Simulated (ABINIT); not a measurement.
WO3:

```
W O
1.0
     3.80620    0.00000    0.00000
     0.00000    3.80620    0.00000
     0.00000    0.00000    3.80620
W O
1 3
Direct
  0.00000 0.00000 0.00000
  0.50000 0.00000 0.00000
  0.00000 0.50000 0.00000
  0.00000 0.00000 0.50000
```

The cell comes from a database or a generator and needn't be the stable form of this composition.

Base run:

| Quantity | Value |
| --- | --- |
| Program | ABINIT 10.8.3 (patched build) |
| Functional | BLYP |
| Potentials or basis | JTH PAW PBE v2.0 |
| Cutoff | 762 eV |
| k mesh | 7 × 7 × 7 |
| Occupations | fermi-dirac, width 0.05 eV |
| Spin | no spin polarisation |

Its results: band gap on the k mesh 0.72 eV, indirect (least direct gap 1.70 eV); pressure 8.3 GPa.

Q: The run is repeated on the same cell with these changes: functional from BLYP to revPBE. What comes out?

A: Band gap on the k mesh 0.70 eV, indirect (least direct gap 1.66 eV); pressure 7.3 GPa.

Caveats: the PAW data sets were made with another functional, which shifts forces and pressure a little; spin-orbit coupling is left out, which moves the levels of the heavy elements; an odd mesh through Γ misses points on the zone boundary, where band edges often lie; the atomic spheres overlap.

Wall-clock times with 4 atoms in the input: revPBE single point, 44 s; BLYP single point, 54 s. They ran on one thread of Arm Neoverse V2. Launch command: `abinit run.abi > log 2>&1`. This isn't a like-for-like benchmark. The hosts were shared with other jobs, which can slow a run.
